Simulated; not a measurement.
**Energy landscape near a LiMg structure**

The calculation used DFT PBEsol, scalar-relativistic, plane waves, PAW.

Cutoff 420 eV; k points 12×12×10 on the computed 2-atom cell (Γ-centred); Gaussian smearing, width 0.10 eV; no spin polarisation.

Reference cell:

```xyz
2
Lattice="3.3782 0.0000 0.0000 0.0000 3.3782 0.0000 0.0000 0.0000 3.5526" Properties=species:S:1:pos:R:3 pbc="T T T"
Li    0.0000    0.0000    0.0000
Mg    1.6891    1.6891    1.7763
```

Each variant moves atoms of this cell by the vectors given, if any (Å), and then applies a symmetric strain (tensor components, Cartesian axes). The reference cell isn't relaxed at this level. Energies are per atom at zero smearing, counted from the lowest variant. Pressure is positive in compression.

1. no strain; moves: Li1 (0.000, 0.000, 0.045)
2. no strain; moves: Li1 (0.048, -0.017, 0.074)
3. strain (xx yy zz yz xz xy, %) -2.61 -2.61 -1.62 -0.81 0.81 2.00; moves: Li1 (-0.016, 0.016, -0.020); Mg2 (0.016, -0.016, 0.020)

Task: Order the variants by energy, lowest first.

Result: 1 (0.0 meV/atom), 2 (3.1 meV/atom), 3 (9.5 meV/atom).

Task: Order them by pressure, highest first.

Result: 3 (1.58 GPa), 2 (-0.39 GPa), 1 (-0.44 GPa).

Run times: 3 timed runs behind this (PBEsol single point; inputs of 2 atoms) took 3.6 to 15 s of wall time each, on one thread (processor not recorded). The program was a development build.
